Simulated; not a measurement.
MoRh3, a database entry at a rescaled volume

```
CELL_PARAMETERS angstrom
2.75156 4.76584 0.00000
-2.75156 4.76584 0.00000
0.00000 0.00000 4.38757
ATOMIC_POSITIONS crystal
Mo 0.33330 0.33340 0.25000
Mo 0.66660 0.66670 0.75000
Rh 0.83300 0.83300 0.25000
Rh 0.16700 0.66600 0.75000
Rh 0.33400 0.83300 0.25000
Rh 0.16700 0.16700 0.75000
Rh 0.83300 0.33400 0.25000
Rh 0.66600 0.16700 0.75000
```

Method: r2SCAN, no spin polarisation; PAW, plane waves to 500 eV, 7×7×8 Γ-centred mesh, gaussian occupations (width 0.1232 eV), atoms fixed.

**Contacts.** Mo–Rh at 2.71 Å: least valence density 0.38 e/Å³ and ELF 0.29 there. Rh–Rh at 2.71 Å: least valence density 0.36 e/Å³ and ELF 0.27 there. These are pseudo-fields; inside the PAW spheres they differ from the all-electron ones.
**Formation energy.** -0.25 eV an atom against the elements' usual phases (free molecules for gases, crystals otherwise, with no correction for O₂ or N₂), so it is bound against them; other compounds may still compete. Relaxing would lower it.
**Charges.** Bader charges in e: Mo +1.02, Rh -0.34. In the mean Mo gives up most and Rh takes most.
**Stress.** The pressure is -7.5 GPa (compression positive), so with the atoms held at these fractions the cell would first shrink. The principal stresses -8.6, -7.0, -7.0 GPa differ, so its shape would change too.
**Electronic structure.** It is a metal, with about 6.3 states/eV a cell as the mean within 0.25 eV of the Fermi level, mostly Rh d (76 %) and Mo d (20 %).

Origin: a database entry at a rescaled volume.

Run time: the run behind this (8 atoms in its input) took 2.6 min of wall time on one thread (processor not recorded). The program was a development build.
